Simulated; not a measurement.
A plane-wave DFT run (scalar-relativistic PAW potentials unless the input names others): input and command.

```yaml
crystal:
  lattice:
    - [4.5076281463, 0.0, 0.0]
    - [0.0, 4.5076281463, 0.0]
    - [0.0, 0.0, 4.5898708662]
  atoms:
    - { symbol: Cs, position: [0.0, 0.0, 0.0] }
    - { symbol: Cd, position: [0.5, 0.5, 0.5] }
    - { symbol: F, position: [0.0, 0.5, 0.5] }
    - { symbol: F, position: [0.5, 0.0, 0.5] }
    - { symbol: F, position: [0.5, 0.5, 0.0] }
basis:
  ecutwfc: 420
kpoints:
  mp_grid: { grid: [6, 6, 6] }
hamiltonian:
  xc: lda+u
scf:
  occupations: { method: gaussian, width: 0.02 }
  max_iter: 100
output:
  forces: true
  eigenvalues: true
  stress: true
```

```bash
dft run input.yaml --threads 1 --pin off --max-ram 2560MiB --backend cpu --events-out ev --progress --plain --runs-dir out
```

Task: What is wrong with this input?

Result: The program refuses it, because of an unknown functional (hamiltonian.xc: "pbe" → "lda+u"). With the sound run's settings it is accepted.

Abridged log:
```
Error: YAML parse error: error: line 17 column 7: hamiltonian.xc: unknown variant `lda+u`, expected one of `lda`, `lda-pw`, `pw92`, `pbe`, `pbesol`, `rpbe`, `revpbe`, `blyp`, `pbe0`, `revpbe0`, `b3lyp`, `b3lyp5`, `hse06`, `wpbeh`, `hiss`, `lc_wpbe`, `cam_b3lyp`, `hf`, `r2scan`, `r2scanh`, `r2scan0`, `r2scan50`
  --> <input>:17:7
   |
15 |   mp_grid: { grid: [6, 6, 6] }
16 | hamiltonian:
17 |   xc: lda+u
   |       ^ hamiltonian.xc: unknown variant `lda+u`, expected one of `lda`, `lda-pw`, `pw92`, `pbe`, `pbesol`, `rpbe`, `revpbe`, `blyp`, `pbe0`, `revpbe0`, `b3lyp`, `b3lyp5`, `hse06`, `wpbeh`, `hiss`, `lc_wpbe`, `cam_b3lyp`, `hf`, `r2scan`, `r2scanh`, `r2scan0`, `r2scan50`
18 | scf:
19 |   occupations: { method: gaussian, width: 0.02 }
   |
```